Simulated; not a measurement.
The system is BW2.

```
CELL_PARAMETERS angstrom
-2.78400 2.78400 2.37200
2.78400 -2.78400 2.37200
2.78400 2.78400 -2.37200
ATOMIC_POSITIONS crystal
W 0.83080 0.66920 0.50000
W 0.33080 0.83080 0.16160
W 0.16920 0.33080 0.50000
W 0.66920 0.16920 0.83840
B 0.75000 0.75000 0.00000
B 0.25000 0.25000 0.00000
```

Program: an electronic-structure code. Alike in all runs: task band structure; potentials or basis built-in PAW; no spin polarisation; cell as given; k mesh 5 × 5 × 5; smearing fermi-dirac 0.05 eV.

**Question.** Order these runs on this cell by their pressure, lowest first.
A. level r2SCAN; cutoff (eV) 500
B. level BLYP; cutoff (eV) 420
C. level LDA; cutoff (eV) 420
D. level PBE; cutoff (eV) 420
E. level RPBE; cutoff (eV) 420

**Answer.** C (-9.2 GPa), A (0.2 GPa), D (4.8 GPa), E (8.8 GPa), B (15.4 GPa).

Caveats: the PAW data sets come from PBE, with cores solved anew for the run's functional, which leaves a small shift of forces and pressure (some runs).

Timing: 5 timed runs behind this (inputs of 6 atoms) took 11 to 25 s of wall time each (median 12 s), on 2 threads of Arm Neoverse N1. For example: PBE band structure, 11 s; r2SCAN band structure, 25 s. Each time covers all that its run computed. The hosts were shared with other jobs. The program was a development build.
